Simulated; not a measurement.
LiIn, one cell by several methods

```
Li In
1.0
     0.03393    3.40997    3.40997
     3.40997    0.03393    3.40997
     3.40997    3.40997    0.03393
Li In
2 2
Direct
  0.00000 0.00000 0.00000
  0.25000 0.25000 0.25000
  0.50000 0.50000 0.50000
  0.75000 0.75000 0.75000
```

Atoms are numbered in the order listed.

Conventional cell: a = 4.774 Å, b = 4.774 Å, c = 11.871 Å, α = 90.00°, β = 90.00°, γ = 120.00°. Li (atom 1) is surrounded by 4 In at 2.93 to 2.97 Å and 4 Li at 2.93 to 2.97 Å. In (atom 3) has 4 Li at 2.93 to 2.97 Å and 4 In at 2.93 to 2.97 Å as nearest neighbours.

The cell is COD entry 1539527, as deposited and not checked against the literature; nothing was relaxed. It is an old determination, and later ones may differ. The listed cell was then made from it by scaling, straining or moving an atom.

No spin–orbit coupling, which matters for the heavy atoms here.

Levels of theory: DFT, PBEsol, PAW with the program's default frozen-core files, scalar-relativistic; DFT, PBEsol, all-electron PAW with datasets made for the crystal, scalar-relativistic; DFT, PBEsol, all-electron LAPW, scalar-relativistic.

For PAW: a Γ-centred 9×9×9 k mesh, Fermi–Dirac smearing of 0.03 eV, cutoff 420 eV, no spin polarisation; the PAW files were made with PBE, and the program remakes their frozen cores for this functional. The crystal-made all-electron datasets (AE datasets) take a cutoff of 240 eV at this cell. LAPW targets a basis error of 1 meV/atom. The runs share mesh, smearing and spin set-up. Plane-wave (PAW) pressures include the program's estimate of the Pulay term.

Stress and pressure are positive in compression.

The change that made this cell: equal xy, yz and zx engineering shear strains of +1 %.

No spin–orbit coupling: at heavy atoms the gradients can be off by tens of per cent for that reason.

In a metal, gradients converge slowly with the k mesh: the values move by tens of per cent from one mesh to another, at times in sign, so only the comparison on one mesh counts.

```
                                               quantity    PAW  AE datasets   LAPW
                                         pressure (GPa)  -0.11        -0.11  -0.11
                                        stress yz (GPa)  -0.24        -0.24  -0.24
                                        stress xz (GPa)  -0.24        -0.24  -0.24
                                        stress xy (GPa)  -0.24        -0.24  -0.24
                                 force on In3, z (eV/Å)  0.027        0.027  0.027
largest principal field gradient Vzz at In3 (10²¹ V/m²)   1.22         1.22      –
```

PAW's pressure differs from the LAPW value by about 0.01 GPa or less.

Run times: 3 timed runs behind this (inputs of 4 atoms) needed 11 to 52 s of wall time each, on one thread of Arm Neoverse V2. Launch command: `dft run input.yaml --threads 1 --pin off --max-ram 4096MiB --backend cpu --events-out ev --progress --plain --runs-dir out`. The hosts were shared, and the program was a development build.
